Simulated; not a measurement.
GaBi:

```
CELL_PARAMETERS angstrom
0.00000 3.18266 3.18266
3.18266 0.00000 3.18266
3.18266 3.18266 0.00000
ATOMIC_POSITIONS crystal
Bi 0.00000 0.00000 0.00000
Ga 0.75000 0.75000 0.75000
```

The cell comes from a database or a generator and needn't be the stable form of this composition.

Base run:

```yaml
Program: an electronic-structure code
Functional: LDA
Potentials_or_basis: all-electron LAPW, scalar-relativistic
Cutoff: 259 eV (chosen from the basis error)
Basis_error_allowed: 0.001 eV/atom
k_mesh: 7 × 7 × 7
Occupations: gaussian, width 0.02 eV
Spin: no spin polarisation
```

Its results: band gap on the k mesh none (metal or under the smearing width); pressure -1.9 GPa.

Problem. The run is repeated on the same cell with these changes: functional from LDA to PBE. What comes out?

Solution. Band gap on the k mesh none (metal or under the smearing width); pressure 1.7 GPa.

PBE binds less tightly than LDA, so the same cell stands under more pressure.

Caveats: spin-orbit coupling is left out, which moves the levels of the heavy elements.

Wall times with 2 atoms in the input: LDA single point, 19 s; PBE single point, 20 s. They ran on one thread of Arm Neoverse V1. Each time covers all that its run computed. The hosts were shared with other jobs. The program was a development build.
